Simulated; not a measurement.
A plane-wave DFT run (scalar-relativistic PAW potentials unless the input names others): input and command.

```yaml
crystal:
  lattice:
    - [0.0, 0.0, -4.9082700622]
    - [5.5074768126, 0.0, 0.0]
    - [-2.7537384063, -4.7696148305, 0.0]
  atoms:
    - { symbol: Mo, position: [0.75, 0.8333333333, 0.1666666667] }
    - { symbol: Mo, position: [0.75, 0.3333333333, 0.1666666667] }
    - { symbol: Mo, position: [0.75, 0.8333333333, 0.6666666667] }
    - { symbol: Mo, position: [0.75, 0.3333333333, 0.6666666667] }
    - { symbol: Mo, position: [0.25, 0.1666666667, 0.3333333333] }
    - { symbol: Mo, position: [0.25, 0.6666666667, 0.3333333333] }
    - { symbol: Mo, position: [0.25, 0.1666666667, 0.8333333333] }
    - { symbol: Mo, position: [0.25, 0.6666666667, 0.8333333333] }
basis:
  ecutwfc: 30
kpoints:
  mp_grid: { grid: [8, 6, 6] }
hamiltonian:
  xc: pbe
scf:
  occupations: { method: gaussian, width: 0.1 }
  max_iter: 50
output:
  forces: true
  eigenvalues: true
  stress: true
```

```bash
dft run input.yaml --threads 1 --pin off --max-ram 2560MiB --backend cpu --events-out ev --progress --plain --runs-dir out
```

Problem. Will this input run?

Solution. The program refuses it, because of a cutoff far too low (basis.ecutwfc: 420 → 30). With the sound run's settings it is accepted.

Abridged log:
```
Error: inconsistent input (basis.ecutwfc, kpoints): the smallest per-k basis holds n_pw = 42 plane waves (k-point 17, counted from 0 among those solved) but the deck needs at least 57 band(s) per channel, and no run solves more bands than the smallest per-k basis has plane waves; raise basis.ecutwfc until the smallest per-k basis, which caps the automatic band count, holds at least 57 plane waves
```